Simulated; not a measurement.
Input and command of a plane-wave DFT calculation:

```yaml
crystal:
  lattice:
    - [4.34600038, -2.5090480539, 9.5426e-05]
    - [4.34600038, 2.5090480539, 9.5426e-05]
    - [0.0001211938, 0.0, 5.5073455415]
  atoms:
    - { symbol: Si, position: [0.468901005, 0.0012700551, 0.1667973489] }
    - { symbol: Si, position: [0.5140542281, 0.474251372, 0.501866139] }
    - { symbol: Si, position: [0.9870798787, 0.5274066929, 0.8311500315] }
    - { symbol: O, position: [0.27537226, 0.5838485412, 0.6923377014] }
    - { symbol: O, position: [0.859257072, 0.416643613, 0.641141049] }
    - { symbol: O, position: [0.5844498992, 0.1664402204, 0.3782609473] }
    - { symbol: O, position: [0.1674665152, 0.2440549678, 0.047077519] }
    - { symbol: O, position: [0.4115488972, 0.7534373214, 0.2882816921] }
    - { symbol: O, position: [0.7533180836, 0.8316235524, 0.9532284433] }
basis:
  ecutwfc: 420
kpoints:
  mp_grid: { grid: [6, 6, 4] }
hamiltonian:
  xc: pbe
scf:
  occupations: { method: gaussian, width: 0.05 }
output:
  forces: true
  stress: true
  eigenvalues: true
  write_density: true
  write_potential: true
  elf: true
  volumetric_format: npy
```

```bash
dft run input.yaml --threads 2 --pin off --max-ram 5120MiB --backend cpu --events-out ev --progress --plain --runs-dir out
```

Processor: Arm Neoverse V1, 2 threads, on a host shared with other jobs.

**Question.** Estimate time, memory and problem size.

**Answer.** About 21 s on 2 threads of Arm Neoverse V1, on a shared host, peak memory 0.48 GiB. It solves 33 bands at 76 k points (the mesh reduced by symmetry) with about 2365 plane waves, in 7 SCF iterations.
